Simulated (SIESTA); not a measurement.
Crystal: LaTiO3.

```
La Ti O
1.0
     3.92000    0.00000    0.00000
     0.00000    3.92000    0.00000
     0.00000    0.00000    3.92000
La Ti O
1 1 3
Direct
  0.00000 0.00000 0.00000
  0.50000 0.50000 0.50000
  0.50000 0.00000 0.50000
  0.00000 0.50000 0.50000
  0.50000 0.50000 0.00000
```

Measurements of this composition are mostly on another form, of space group No. 62.

- Program: SIESTA 5.4.2
- Task: single point
- Functional: PBEsol
- Potentials or basis: PseudoDojo 0.4 standard (PBEsol files)
- Basis: DZP (energy shift 0.003 Ry; two zetas on semicore shells)
- Grid cutoff: 800 Ry
- Energy shift: 0.003 Ry
- k mesh: 7 × 7 × 7
- Occupations: fermi-dirac, width 0.05 eV
- Spin: no spin polarisation

On this cell: pressure 1.8 GPa; largest force zero by symmetry; band gap on the k mesh none (metal or under the smearing width).

The same run follows on a disturbed copy (atoms moved at random, drawn with an rms of 0.05 Å):

```
La Ti O
1.0
     3.92000    0.00000    0.00000
     0.00000    3.92000    0.00000
     0.00000    0.00000    3.92000
La Ti O
1 1 3
Direct
  0.00892 0.99903 0.00360
  0.48824 0.48822 0.49154
  0.48744 0.98874 0.49992
  0.99905 0.51054 0.49804
  0.49033 0.50305 0.00682
```

What changes?

The energy (extrapolated to zero smearing) moves by +19.2 meV/atom; pressure 2.6 GPa; largest force 1.469 eV/Å; band gap on the k mesh none (metal or under the smearing width).

Forces on the atoms (eV/Å):
```
La  -0.297 -0.177 -0.147
Ti   0.830  0.523  1.093
O    0.155  0.485  0.017
O   -0.786 -0.481  0.047
O    0.099 -0.345 -1.004
```

Stress tensor (GPa, compression positive):
```
 2.66  0.07  0.08
 0.07  2.11 -0.04
 0.08 -0.04  2.90
```

Caveats: the basis of atomic orbitals isn't converged, which shifts pressures, moduli and gaps; an odd number of electrons without spin polarisation forces a metal; a magnetic or distorted state may lie lower; semilocal functionals often make such compounds metallic where correlation or magnetic order opens a gap, which also shifts bond lengths.

Cost: of two timed runs behind this (PBEsol single point; inputs of 5 atoms), the shorter took 2.2 min of wall time and the longer 2.4 min, on one thread of Arm Neoverse V2. Launch command: `siesta LaTiO3.fdf > LaTiO3.out 2>&1`. The hosts were shared with other jobs.
